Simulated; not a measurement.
Starting structure of a cell relaxation (symmetry kept):

```
CELL_PARAMETERS angstrom
2.91890 0.00000 0.00000
0.00000 2.91890 0.00000
0.00000 0.00000 2.91890
ATOMIC_POSITIONS crystal
Mn 0.00000 0.00000 0.00000
Ni 0.50000 0.50000 0.50000
```

All numbers below come from an electronic-structure code, DFT PBEsol, scalar-relativistic, plane waves, PAW.

Plane waves to 420 eV, a k mesh through Γ of 14×14×14 on the computed 2-atom cell and Gaussian smearing (0.10 eV); collinear spin from starting moments 3.81 0.93 μB.

What does it relax to?

The volume drops by 0.64 Å³/atom to 11.80 Å³/atom, and the energy falls by 17.0 meV/atom. The cell ends with a moment of 4.30 μB (only this magnetic start was tried). Final structure:
Space group Pm-3m (No. 221). a = 2.868 Å, b = 2.868 Å, c = 2.868 Å, α = 90.00°, β = 90.00°, γ = 90.00°
```
atom site symmetry x y z
  Mn    1a m-3m  0.0000  0.0000  0.0000
  Ni    1b m-3m  0.5000  0.5000  0.5000
```

Only parallel moments were tried here.

The PBEsol cell relaxation behind this (2 atoms in its input) took 46 s of wall time on one thread (processor not recorded). The program was a development build.
